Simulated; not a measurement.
**HfS2: single point with PBE**

Crystal: HfS2.

```
Hf S
1.0
     3.63966    0.00000    0.00000
    -1.81983    3.15204    0.00000
     0.00000    0.00000    6.05556
Hf S
1 2
Direct
  0.00000 0.00000 0.00000
  0.33333 0.66667 0.23605
  0.66667 0.33333 0.76395
```

The cell is a database's computed one.

```json
{"Program": "unnamed code", "Task": "single point", "Functional": "PBE", "Potentials or basis": "built-in PAW", "Cutoff": "420 eV (not typed: the program's choice for these potentials)", "k mesh": "8 × 8 × 5", "Occupations": "gaussian, width 0.024 eV", "Spin": "no spin polarisation"}
```

```yaml
Pressure: 1.9 GPa
Largest_force: 0.216 eV/Å
Band_gap_on_the_k_mesh: 1.20 eV, indirect (least direct gap 1.92 eV)
```

Forces on the atoms (eV/Å):
```
Hf   0.000  0.000  0.000
S    0.000  0.000  0.216
S    0.000  0.000 -0.216
```

Stress tensor (GPa, compression positive):
```
1.58 0.00 0.00
0.00 1.58 0.00
0.00 0.00 2.42
```

Levels at points of the mesh, in eV from the valence-band top:
```csv
k point,band 15,band 16,band 17,band 18,band 19,band 20,band 21,band 22,band 23
"(0.00, 0.00, 0.00)",-2.76,-2.76,-0.06,-0.03,-0.03,2.02,2.02,2.70,5.52
"(0.00, -0.50, 0.00)",-2.85,-2.45,-2.39,-1.74,-1.24,1.33,4.06,4.07,6.37
```

It took 2.6 s on 2 threads of Intel(R) Xeon(R) Processor @ 2.70GHz, with other jobs on the host, peak memory 0.39 GiB.

The gap isn't set beside the measured one, since this odd mesh misses points on the zone boundary.

Caveat: odd divisions of the mesh miss points on the zone boundary, where band edges often lie, so the gap on the mesh can be too wide; spin-orbit coupling is left out, which moves the levels of the heavy elements; this functional lacks dispersion, which binds the layers, so the pressure and a relaxed spacing across them are unreliable.
